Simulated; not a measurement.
**Point defect: Al interstitial in AlGaN2**

Computed with DFT PBE, scalar-relativistic, plane waves, PAW. (420 eV cutoff, 2×2×2 k-mesh, shifted by half a step, Gaussian smearing of 0.01 eV, collinear spin in charge 0, +2 alone)

Host crystal, relaxed:

```yaml
crystal:
  lattice:
    - [3.16827, 0.00000, 0.00000]
    - [0.00000, 3.16827, 0.00000]
    - [0.00000, 0.00000, 4.46314]
  atoms:
    - { symbol: Al, position: [0.50000, 0.50000, 0.50000] }
    - { symbol: Ga, position: [0.00000, 0.00000, 0.00000] }
    - { symbol: N, position: [0.50000, 0.00000, 0.73827] }
    - { symbol: N, position: [0.00000, 0.50000, 0.26173] }
```

Supercell of 32 atoms, rows in host cell vectors: -2 0 -1; 2 0 -1; 0 -2 1. Atoms relax at the host's cell, keeping the symmetry that the supercell leaves at the site. The cell is small, so energies carry finite-size errors of tenths of an eV. The host's Kohn–Sham gap is 2.65 eV. Atoms are taken from and returned to the elements' standard states. Charged cells are corrected for image charges with the computed static dielectric tensor (mean 9.6) and aligned with the host's potential at far atoms (alignment terms reach 1.26 eV; the program doubts the alignment in some charges, where it is up to 1.26 eV). No band-filling term is added, and the Fermi level counts from the host's valence band top.

Starting moments were lost in some runs.

Defect: Al interstitial at (0.500, 0.500, 0.000) of the host cell.

(1) What is the formation energy of the neutral defect?

(2) Does the neutral defect carry a moment, and how do its surroundings relax?

(3) Charges +3, +2, +1, 0 were computed. Which is stable where in the gap?

## Answers

(1) 8.18 eV.

(2) It adds no moment. The nearest neighbours before are 4 N at 1.97 Å, 2 Al at 2.23 Å, 4 Ga at 2.24 Å; after relaxation the atoms near the site are 4 N at 1.86 Å; the largest move is 0.26 Å.

(3) Among the charges computed the stable one is +3 at the valence band top, changing to +2 at 2.17 eV. In charge +1, 0 the extra carrier would gain by moving to a band edge of the host, so it isn't bound in the gap. In charge +1, 0 the cell has partly filled bands: a level of the defect may be part filled, the carrier may sit in the host's bands, or levels may cross between the k points, so transitions that involve it are doubtful. Other sites of the defect weren't tried. Levels between neighbouring charges: (+3/+2) 2.17 eV, (+2/+1) 2.77 eV, (+1/0) 3.40 eV.

Cost: 8 of the runs behind this took 1.9 s to 2.1 min of wall time each (median 27 s), on 1 to 4 threads of Arm Neoverse N1 or Arm Neoverse V1 (where recorded). Of these: PBE single point (32 atoms), 12 s on 4 threads; PBE relaxation (4 runs, 33 atoms), 26 s to 2.1 min each on 4 threads. Launch command of the longest: `dft run input.yaml --threads 4 --pin off --max-ram 6144MiB --backend cpu --events-out ev --progress --plain --runs-dir out`. This isn't a like-for-like benchmark. Some machines were shared with other jobs. The program was a development build.
